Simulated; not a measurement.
Space group Pm-3n (No. 223). a = 4.647 Å, b = 4.647 Å, c = 4.647 Å, α = 90.00°, β = 90.00°, γ = 90.00°
| atom | site | symmetry | x | y | z |
| --- | --- | --- | --- | --- | --- |
| V | 6c | -4m.2 | 0.5000 | 0.2500 | 0.0000 |
| Co | 2a | m-3. | 0.5000 | 0.5000 | 0.5000 |

Equation of state of this V3Co structure (not necessarily the ground state), with shape and atoms relaxed at each volume where symmetry leaves them free. It has no gap at any of these volumes. Computed with DFT PBE, scalar-relativistic, plane waves, PAW.

Plane waves to 420 eV, a k mesh through Γ of 8×8×8 on the computed 8-atom cell and Gaussian smearing (0.10 eV); no spin polarisation.

```csv
V (Å³/atom),E − E(largest V) (meV/atom),P (GPa)
11.039,78.66,35.29
11.415,9.04,24.29
11.791,-36.66,14.90
12.168,-61.95,6.88
12.544,-69.79,0.02
12.920,-62.74,-5.83
13.297,-42.97,-10.83
13.799,0.00,-16.37
```

Question: Fit a third-order Birch–Murnaghan equation to E(V).

Answer: V0 = 12.54 Å³/atom, B0 = 211 GPa, B0' = 4.2.

Spin polarisation was left out, and a magnetic state may lie lower.

Cost: 8 runs of about 2.2 core-minutes in all, on Intel Xeon Platinum 8488C (Sapphire Rapids) (shared hosts).